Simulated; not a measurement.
The system is EuMg2Bi2.

```
Bi Eu Mg
1.0
     4.77160    0.00000    0.00000
    -2.38580    4.13233    0.00000
     0.00000    0.00000    7.83650
Bi Eu Mg
2 1 2
Direct
  0.33333 0.66667 0.75008
  0.66667 0.33333 0.24992
  0.00000 0.00000 0.00000
  0.33333 0.66667 0.37240
  0.66667 0.33333 0.62760
```

| Item | Value |
| --- | --- |
| Program | unnamed code |
| Task | relaxation of cell and atoms |
| Functional | PBE |
| Dispersion | D3(BJ) |
| Potentials or basis | built-in PAW |
| Cutoff | 420 eV (not typed: the program's choice for these potentials) |
| k mesh | 7 × 7 × 4 |
| Occupations | fermi-dirac, width 0.05 eV |
| Spin | collinear spin, ferromagnetic start |
| Starting moments | [0.0, 0.0, 7.0, 0.0, 0.0] μB |

At the start: volume 30.90 Å³/atom.

Task: How do energy, volume and symmetry change on relaxing?

Result: It ends after 4 steps and the volume is 30.11 Å³/atom (-2.6 %); space group P-3m1 (No. 164, to 0.05 Å); moment 7.00 μB per cell.

Step by step:
```
step  energy change (eV)  largest force (eV/Å)  volume (Å³)
   1              0.0000                0.1635       154.52
   2             -0.0180                0.1089       150.58
   3             -0.0207                0.0041       150.55
   4             -0.0198                0.0042       150.55
```

Final structure:
```
CELL_PARAMETERS angstrom
4.75759 0.00000 0.00000
-2.37880 4.12020 0.00000
0.00000 0.00000 7.68039
ATOMIC_POSITIONS crystal
Bi 0.33333 0.66667 0.75582
Bi 0.66667 0.33333 0.24418
Eu 0.00000 0.00000 0.00000
Mg 0.33333 0.66667 0.37115
Mg 0.66667 0.33333 0.62885
```

Caveat: the plane-wave basis is chosen anew once the cell has moved, so the energies of steps on either side of that aren't comparable; without U or exact exchange the f levels are misplaced, which can shift volumes.

Cost: the PBE+D3(BJ) cell relaxation behind this (5 atoms in its input) needed 33 s of wall time on 2 threads of Intel Xeon Platinum 8488C (Sapphire Rapids), with a peak memory of 0.7 GiB. Launch command: `dft run input.yaml --threads 2 --pin off --max-ram 5632MiB --backend cpu --events-out ev --progress --plain --runs-dir out`. The host was shared, and the program was a development build.
